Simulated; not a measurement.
# CuO (Cccm): notebook

Runs on CuO. Level: PBEsol. Tasks: relaxation of cell and atoms.

Everything below comes from runs of the program. Logs are shortened: lines on timing, memory, paths and dates and some standing lists are left out, and cuts for length are marked.

**1. Starting point**

Symmetry: Cccm, No. 66, orthorhombic system. The conventional cell has a = 3.982 Å, b = 4.307 Å, c = 5.156 Å, α = 90.00°, β = 90.00°, γ = 90.00°. Cu (site symmetry 2/m) has 4 O at 1.95 Å as nearest neighbours. Around O (site symmetry 222) lie 4 Cu at 1.95 Å.

Measurements of this composition are mostly on another form, of space group No. 15.

**2. Relaxation of cell and atoms, PBEsol**

The input, input.yaml:

```yaml
crystal:
  lattice:
    - [1.990968, -2.15355, 0.0]
    - [1.990968, 2.15355, 0.0]
    - [0.0, 0.0, 5.155928]
  atoms:
    - { symbol: Cu, position: [0.5, 0.0, 0.0] }
    - { symbol: Cu, position: [0.0, 0.5, 0.5] }
    - { symbol: O, position: [0.5, 0.5, 0.25] }
    - { symbol: O, position: [0.5, 0.5, 0.75] }
kpoints:
  mp_grid: { grid: [9, 9, 5] }
scf:
  occupations: { method: fermi_dirac, width: 0.05 }
hamiltonian:
  xc: pbesol
  pseudopotentials: { kind: all_electron, lapw: { basis_error: 0.002 } }
output:
  forces: true
  stress: true
relax:
  f_tol: 0.02
  max_steps: 60
  cell: {}
```

Potentials or basis: all-electron LAPW, scalar-relativistic.

Launch:

```
$ dft run input.yaml --threads 2 --pin off --max-ram 8192MiB --backend cpu --events-out ev --progress --plain --runs-dir out
```

The log of the run:

```text
Warning: RAYON_NUM_THREADS=2 ignored (pool sized by the plan → 2); use --threads N
The last accepted step is kept in <dir> (removed where the run ends without a failure and the disk answers)
LAPW: plane waves up to 10.660 Å⁻¹, error target 2.0e-3 eV per atom; small_component_spin mean_spin; O in spheres of 0.846 Å, 8 of its electrons in bands, Dirac shells []; Cu in spheres of 1.048 Å, 19 of its electrons in bands, Dirac shells [] (how accurate: hamiltonian.pseudopotentials.lapw.basis_error, Limitations)
Engine: dft, aarch64-unknown-linux-gnu
Pseudopotentials: kind: all_electron
Pseudopotential: Cu, LAPW, valence charge 19, lapw/all_electron/scalar/gaussian/Cu, Koelling and Harmon's equation, gaussian nucleus
Pseudopotential: O, LAPW, valence charge 8, lapw/all_electron/scalar/gaussian/O, Koelling and Harmon's equation, gaussian nucleus
Functional definition: PBEsol
  exchange = pbesol_x
  correlation = pbesol_c
Crystal: 4 atoms, lattice volume = 44.214 Å³
Basis set: ecut = 432.92281086880473 eV, 897 PW (Γ), exchange–correlation at level 2
Bands: 33, of which v1, the nominal top of the filled ones, is band 27 counted from 1 (26 counted from 0)
Symmetry: 8 space group operations
Space group: Cccm (ITA 66), of the structure as read, at distance tolerance 3.5e-5 Å
k-points: 75 of 405
Non-local potential: Cu, projectors of the file, none
Non-local potential: O, projectors of the file, none
Initial density: superposition of atomic densities (chi_scale 0.1, normalization cell, long waves kept (reshape's long-wave potential 0.00 eV rms))
Initial wavefunctions: plane waves of lowest kinetic energy (no species holds an atomic orbital)
Functional: x = pbesol(κ = 0.804, μ = 0.12345679012345678), c = pbesol(β = 0.046)
iter 1 solved again at ethr=2.36e-2 eV; its pass at ethr=1.00e-1 eV (dr2=1.27e1 eV) is discarded
SCF iter   1: F=—  HF=-94082.842282 eV  |F-HF|=—  |Δ(HF+E_count)|=         —  Δρ=1.61e-1  dr2=1.27e1  ethr=2.36e-2  ⟨swp⟩=2.0  Hψ=15667  notcnv=0
preconditioner: auto → LDOS  [metal: Δε(μ)=0.008 eV  Ē_g=11.671 eV  σ=0.050 eV  W_gap=0.04  n_scr=16 (ndim 8)  ℏωp=32.6 eV  f_vac=0.013  D(μ)=5.79/eV (n_scr^D=86)  β→1.0]
SCF iter   2: F=—  HF=-94078.818922 eV  |F-HF|=—  |Δ(HF+E_count)|=    4.02e0  Δρ=9.54e-2  dr2=4.67e0  ethr=2.36e-2  ⟨swp⟩=2.0  Hψ=7425  notcnv=0
SCF iter   3: F=—  HF=-94078.077206 eV  |F-HF|=—  |Δ(HF+E_count)|=   7.42e-1  Δρ=6.23e-2  dr2=1.79e0  ethr=8.65e-3  ⟨swp⟩=2.1  Hψ=7459  notcnv=0
iter 4 solved again at ethr=8.24e-5 eV; its pass at ethr=3.31e-3 eV (dr2=4.45e-2 eV) is discarded
SCF iter   4: F=—  HF=-94076.644951 eV  |F-HF|=—  |Δ(HF+E_count)|=    1.43e0  Δρ=1.37e-2  dr2=4.44e-2  ethr=8.24e-5  ⟨swp⟩=2.0  Hψ=12691  notcnv=0
SCF iter   5: F=—  HF=-94076.685545 eV  |F-HF|=—  |Δ(HF+E_count)|=         —  Δρ=3.27e-3  dr2=3.04e-3  ethr=8.23e-5  ⟨swp⟩=2.0  Hψ=7575  notcnv=0
the basis was enlarged: its passes take 420.3 KiB over the memory plan, 2 of 2 planned eigensolver slots
SCF iter   6: F=—  HF=-94076.687290 eV  |F-HF|=—  |Δ(HF+E_count)|=   1.74e-3  Δρ=2.76e-4  dr2=3.40e-5  ethr=5.64e-6  ⟨swp⟩=2.0  Hψ=7161  notcnv=0
SCF iter   7: F=—  HF=-94076.687288 eV  |F-HF|=—  |Δ(HF+E_count)|=   1.89e-6  Δρ=4.66e-5  dr2=3.61e-7  ethr=6.30e-8  ⟨swp⟩=2.0  Hψ=7161  notcnv=0
SCF iter   8: F=-94076.687288 eV  HF=-94076.687288 eV  |F-HF|=4.32e-8  |Δ(HF+E_count)|=   1.80e-7  Δρ=1.34e-5  dr2=5.97e-8  ethr=6.68e-10  ⟨swp⟩=2.7  Hψ=7357  notcnv=0
SCF 1 converged in 8 iterations: F = -94076.687288 eV  dr2 = 5.97e-8
relax step   1: F+E_penalty+E_count = -94076.68728807 eV  Δ(F+E_penalty+E_count) = +0.000e0 eV  max|allowed force component| = 4.163e-17 eV/Å  Δτ_max = 0.0000 Å  P = -6.034 GPa  Ω = 44.214 Å³  (8 SCF iters, accepted)
Crystal: 4 atoms, lattice volume = 43.427 Å³
Basis set: ecut = 438.1378886578983 eV, 897 PW (Γ), exchange–correlation at level 2
Initial density: handed on by an earlier stage of this run
Initial wavefunctions: those handed on with the density
iter 1 solved again at ethr=1.37e-7 eV; its pass at ethr=1.00e-1 eV (dr2=7.42e-5 eV) is discarded
SCF iter   1: F=—  HF=-94076.711695 eV  |F-HF|=—  |Δ(HF+E_count)|=         —  Δρ=5.18e-4  dr2=7.70e-5  ethr=1.37e-7  ⟨swp⟩=4.2  Hψ=15618  notcnv=0
preconditioner: auto → LDOS  [metal: Δε(μ)=0.037 eV  Ē_g=12.168 eV  σ=0.050 eV  W_gap=0.18  n_scr=16 (ndim 8)  ℏωp=32.9 eV  f_vac=0.052  D(μ)=2.27/eV (n_scr^D=18)  β→1.0]
[... 37 lines left out ...]
iter 2 solved again at ethr=2.19e-10 eV; its pass at ethr=2.04e-8 eV (dr2=1.18e-7 eV) is discarded
SCF iter   2: F=—  HF=-94076.724760 eV  |F-HF|=—  |Δ(HF+E_count)|=   6.87e-7  Δρ=3.21e-5  dr2=1.18e-7  ethr=2.19e-10  ⟨swp⟩=2.0  Hψ=12365  notcnv=0
SCF iter   3: F=-94076.724760 eV  HF=-94076.724760 eV  |F-HF|=7.06e-8  |Δ(HF+E_count)|=   2.51e-7  Δρ=7.14e-6  dr2=7.41e-9  ethr=2.18e-10  ⟨swp⟩=2.8  Hψ=7280  notcnv=0
SCF 5 converged in 3 iterations: F = -94076.724760 eV  dr2 = 7.41e-9
relax step   5: F+E_penalty+E_count = -94076.72476012 eV  Δ(F+E_penalty+E_count) = -8.188e-5 eV  max|allowed force component| = 3.331e-16 eV/Å  Δτ_max = 0.0000 Å  P = +0.002 GPa  Ω = 42.665 Å³  (3 SCF iters, accepted)
Basis set: ecut = 443.33572778128877 eV, 861 PW (Γ), exchange–correlation at level 2
iter 1 solved again at ethr=7.81e-11 eV; its pass at ethr=1.00e-1 eV (dr2=4.22e-8 eV) is discarded
SCF iter   1: F=—  HF=-94076.725026 eV  |F-HF|=—  |Δ(HF+E_count)|=         —  Δρ=5.09e-5  dr2=3.74e-8  ethr=7.81e-11  ⟨swp⟩=5.1  Hψ=16929  notcnv=0  reapply=2
preconditioner: auto → LDOS  [metal: Δε(μ)=0.088 eV  Ē_g=12.335 eV  σ=0.050 eV  W_gap=0.41  n_scr=16 (ndim 8)  ℏωp=33.1 eV  f_vac=0.049  D(μ)=2.21/eV (n_scr^D=18)  β→1.0]
SCF iter   2: F=-94076.725034 eV  HF=-94076.725034 eV  |F-HF|=5.50e-8  |Δ(HF+E_count)|=   7.57e-6  Δρ=3.81e-6  dr2=6.72e-9  ethr=6.93e-11  ⟨swp⟩=3.0  Hψ=8464  notcnv=0
SCF 6 converged in 2 iterations: F = -94076.725034 eV  dr2 = 6.72e-9
relax step   6: F+E_penalty+E_count = -94076.72503356 eV  Δ(F+E_penalty+E_count) = -2.734e-4 eV  max|allowed force component| = 3.331e-16 eV/Å  Δτ_max = 0.0000 Å  P = +0.001 GPa  Ω = 42.665 Å³  stress off target by 5.29e-2 GPa  SCF on the basis re-selected at this cell (its energy is not comparable with the rows above)  (2 SCF iters)
basis re-selected at this cell: Δ(F+E_penalty+E_count) = -2.734e-4 eV, ΔP = -0.001 GPa vs the last step (what re-selecting the basis moved, after the strain that the cell walked since its last selection, with what the two solves' SCF thresholds leave and, on support functions, any second-order correction that the steps lacked; it is no measure of the basis error at this ecutwfc). This SCF's stress stands 5.29e-2 GPa from its target on what of the cell is left free (relax.cell.stress_tol is 5.00e-2 GPa) and its largest allowed force component is 3.33e-16 eV/Å (relax.f_tol is 2.00e-2 eV/Å): not within both, so this SCF does not close the relaxation
Crystal: 4 atoms, lattice volume = 42.668 Å³
Basis set: ecut = 443.31683465650985 eV, 861 PW (Γ), exchange–correlation at level 2
iter 1 solved again at ethr=1.73e-8 eV; its pass at ethr=1.00e-1 eV (dr2=9.35e-6 eV) is discarded
SCF iter   1: F=—  HF=-94076.725068 eV  |F-HF|=—  |Δ(HF+E_count)|=         —  Δρ=1.70e-4  dr2=7.32e-6  ethr=1.73e-8  ⟨swp⟩=5.2  Hψ=15992  notcnv=0
preconditioner: auto → LDOS  [metal: Δε(μ)=0.089 eV  Ē_g=12.335 eV  σ=0.050 eV  W_gap=0.42  n_scr=16 (ndim 8)  ℏωp=33.1 eV  f_vac=0.049  D(μ)=2.21/eV (n_scr^D=16)  β→1.0]
iter 2 solved again at ethr=1.43e-10 eV; its pass at ethr=1.35e-8 eV (dr2=7.73e-8 eV) is discarded
SCF iter   2: F=—  HF=-94076.725068 eV  |F-HF|=—  |Δ(HF+E_count)|=   8.56e-7  Δρ=2.62e-5  dr2=7.71e-8  ethr=1.43e-10  ⟨swp⟩=2.0  Hψ=12367  notcnv=0
SCF iter   3: F=—  HF=-94076.725068 eV  |F-HF|=—  |Δ(HF+E_count)|=   1.25e-7  Δρ=6.84e-6  dr2=1.53e-8  ethr=1.43e-10  ⟨swp⟩=3.0  Hψ=7800  notcnv=0
SCF iter   4: F=-94076.725068 eV  HF=-94076.725068 eV  |F-HF|=2.22e-8  |Δ(HF+E_count)|=   1.81e-8  Δρ=2.15e-6  dr2=1.65e-9  ethr=2.83e-11  ⟨swp⟩=3.0  Hψ=8042  notcnv=0
SCF 7 converged in 4 iterations: F = -94076.725068 eV  dr2 = 1.65e-9
relax step   7: F+E_penalty+E_count = -94076.72506825 eV  Δ(F+E_penalty+E_count) = -3.469e-5 eV  max|allowed force component| = 8.327e-17 eV/Å  Δτ_max = 0.0000 Å  P = -0.001 GPa  Ω = 42.668 Å³  (4 SCF iters, accepted)
iter 1 solved again at ethr=1.02e-11 eV; its pass at ethr=1.00e-1 eV (dr2=5.52e-9 eV) is discarded
SCF iter   1: F=—  HF=-94076.725066 eV  |F-HF|=—  |Δ(HF+E_count)|=         —  Δρ=4.56e-6  dr2=1.97e-9  ethr=1.52e-11 (applied; sched 1.02e-11)  ⟨swp⟩=5.0  Hψ=17386  notcnv=0  reapply=45
SCF iter   2: F=-94076.725067 eV  HF=-94076.725067 eV  |F-HF|=2.92e-8  |Δ(HF+E_count)|=   4.50e-7  Δρ=2.66e-6  dr2=3.84e-9  ethr=1.25e-11 (applied; sched 3.65e-12)  ⟨swp⟩=3.0  Hψ=8421  notcnv=0
SCF 8 converged in 2 iterations: F = -94076.725067 eV  dr2 = 3.84e-9
relax step   8: F+E_penalty+E_count = -94076.72506678 eV  Δ(F+E_penalty+E_count) = +1.462e-6 eV  max|allowed force component| = 8.327e-17 eV/Å  Δτ_max = 0.0000 Å  P = -0.002 GPa  Ω = 42.668 Å³  stress off target by 7.52e-3 GPa  SCF on the basis re-selected at this cell (its energy is not comparable with the rows above)  (2 SCF iters)
basis re-selected at this cell: Δ(F+E_penalty+E_count) = +1.462e-6 eV, ΔP = -0.000 GPa vs the last step (what re-selecting the basis moved, after the strain that the cell walked since its last selection, with what the two solves' SCF thresholds leave and, on support functions, any second-order correction that the steps lacked; it is no measure of the basis error at this ecutwfc). This SCF's stress stands 7.52e-3 GPa from its target on what of the cell is left free (relax.cell.stress_tol is 5.00e-2 GPa) and its largest allowed force component is 8.33e-17 eV/Å (relax.f_tol is 2.00e-2 eV/Å): within both
SCF converged after 2 iterations
Free energy (F): -94076.725067 eV
Harris-Foulkes:  -94076.725067 eV  (|F-HF|=2.92e-8)
Internal energy: -94076.706318 eV  (E = F + TS)
E sigma→0 (E₀):  -94076.715692 eV
Entropy (-TS):   -0.018749 eV (-4.687 meV/atom)
Fermi energy:    11.351582 eV
--- Per-component energies (eV) ---
  E_band       = -2882.309721
  E_kinetic    = 95605.189420
  E_xc         = -4055.102569
  E_electrostatic = -185626.793169  (all electrons and nuclei)
  E_smearing   = -0.018749  (= −TS)
  E_closure    = 0.000000  (closes the sum)
  E_atoms      = -94055.158867  (free atoms, spherical and without spin; not in F)
  Σ components = -94076.725067   (vs F -94076.725067, Δ=0.00e0)
  Basis errors (estimates in eV, not in F): energy 8.8e-4 per atom: plane waves 8.0e-4 (4.8e-4 summed), levels above the bands 2.8e-93, relativity 8.7e-8, radial functions 8.1e-5, core shells 2.1e-8; eigenvalues (radial functions only) 8.3e-6; not estimated: angular momenta, meshes, grids; target (lapw.basis_error) 2.0e-3; muffin-tin radii O 0.836 Å, Cu 1.036 Å
--- Forces (eV/Å), atoms counted from 1 ---
  atom   1  Cu     0.00000000    -0.00000000    -0.00000000
  atom   2  Cu     0.00000000     0.00000000     0.00000000
  atom   3  O      0.00000000    -0.00000000    -0.00000000
  atom   4  O     -0.00000000     0.00000000     0.00000000
  max |Σ_I F_I| component: 1.38e-30 eV/Å
--- Stress (GPa, compression-positive) ---
        0.004393      -0.000000      -0.000000
       -0.000000      -0.001873       0.000000
       -0.000000       0.000000      -0.007517
  P = ⅓ Tr σ = -0.0017 GPa (-0.017 kbar)
--- Relaxed structure (6 steps of the walk, 6 accepted, 2 SCFs on fresh bases) ---
  F+E_penalty+E_count = -94076.72506678 eV   max|allowed force component| = 8.327e-17 eV/Å   (the final SCF, on the basis selected at the relaxed cell)
  cell:  # Å, volume = 42.6678 Å³
    - [2.0468081362939072, -2.0477370246059743, 7.402048034010568e-18]
    - [2.0468081362939072, 2.0477370246059743, -7.402048034010586e-18]
    - [-2.5554655402038993e-32, -1.772163484288737e-17, 5.090015850688967]
  atoms:
    - { symbol: Cu, position: [0.5, 3.146316253618028e-36, -9.62964972193618e-35] }
    - { symbol: Cu, position: [-2.1635633176942416e-18, 0.5, 0.5] }
    - { symbol: O, position: [0.5, 0.5, 0.25] }
    - { symbol: O, position: [0.5, 0.5, 0.7500000000000001] }
```

Run time: 93 s. Hardware: 2 threads of Arm Neoverse V2, shared host; peak memory 0.66 GiB.

What came out:

* Free energy: -94076.7251 eV
* Relaxed volume: 10.67 Å³/atom
* Relaxed cell: a = 2.895 Å, b = 2.895 Å, c = 5.090 Å, α = 90.00°, β = 90.00°, γ = 90.03°
* Space group after relaxing (to 0.05 Å): P4_2/mmc (No. 131)
* Energy gained by relaxing: 9.4 meV/atom
* Ionic steps: 8
* Pressure after relaxing: 0.0 GPa

The path:
| step | energy change (eV) | largest force (eV/Å) | volume (Å³) |
| --- | --- | --- | --- |
| 1 | 0.0000 | 0.0000 | 44.21 |
| 2 | -0.0243 | 0.0000 | 43.43 |
| 3 | -0.0350 | 0.0000 | 42.51 |
| 4 | -0.0374 | 0.0000 | 42.67 |
| 5 | -0.0375 | 0.0000 | 42.67 |
| 6 | -0.0377 | 0.0000 | 42.67 |
| 7 | -0.0378 | 0.0000 | 42.67 |
| 8 | -0.0378 | 0.0000 | 42.67 |

Final structure:
```cif
data_structure
_symmetry_space_group_name_H-M 'P 1'
_symmetry_Int_Tables_number 1
_cell_length_a 2.8953
_cell_length_b 2.8953
_cell_length_c 5.0900
_cell_angle_alpha 90.000
_cell_angle_beta 90.000
_cell_angle_gamma 90.026
_cell_volume 42.67
loop_
_atom_site_label
_atom_site_type_symbol
_atom_site_fract_x
_atom_site_fract_y
_atom_site_fract_z
_atom_site_occupancy
Cu1 Cu 0.50000 0.00000 0.00000 1
Cu2 Cu 0.00000 0.50000 0.50000 1
O1 O 0.50000 0.50000 0.25000 1
O2 O 0.50000 0.50000 0.75000 1
```

Caveat: the run has no spin polarisation.

**3. Relaxation of cell and atoms, PBEsol, target pressure 5 GPa, at which the enthalpy is minimised**

input.yaml, as its differences from that of step 2:

```diff
@@ -23,2 +23,2 @@
   max_steps: 60
-  cell: {}
+  cell: { p_target: 5 }
```

Potentials or basis: all-electron LAPW, scalar-relativistic.

Launch:

```
$ dft run input.yaml --threads 2 --pin off --max-ram 8192MiB --backend cpu --events-out ev --progress --plain --runs-dir out
```

Run time: 1.7 min. Hardware: 2 threads of Arm Neoverse V2, shared host; peak memory 0.68 GiB.

Results (log left out):

```
Free energy                                            : -94076.7055 eV
Relaxed volume                                         : 10.35 Å³/atom
Relaxed cell                                           : a = 2.853 Å, b = 2.853 Å, c = 5.085 Å, α = 90.00°, β = 90.00°, γ = 90.47°
Space group after relaxing (to 0.05 Å)                 : P4_2/mmc (No. 131)
Energy change on relaxing (the enthalpy is what falls) : -4.5 meV/atom
Ionic steps                                            : 8
Pressure after relaxing                                : 5.0 GPa
```

The path:
```
step  energy change (eV)  largest force (eV/Å)  volume (Å³)
   1              0.0000                0.0000        44.21
   2             -0.0307                0.0000        42.64
   3             -0.0075                0.0000        41.13
   4             -0.0138                0.0000        41.31
   5             -0.0167                0.0000        41.36
   6             -0.0177                0.0000        41.38
   7             -0.0179                0.0000        41.38
   8             -0.0182                0.0000        41.38
```

Final structure:
```
Cu O
1.0
     2.00886   -2.02555    0.00000
     2.00886    2.02555    0.00000
     0.00000    0.00000    5.08501
Cu O
2 2
Direct
  0.50000 0.00000 0.00000
  0.00000 0.50000 0.50000
  0.50000 0.50000 0.25000
  0.50000 0.50000 0.75000
```

Caveat: the run has no spin polarisation.
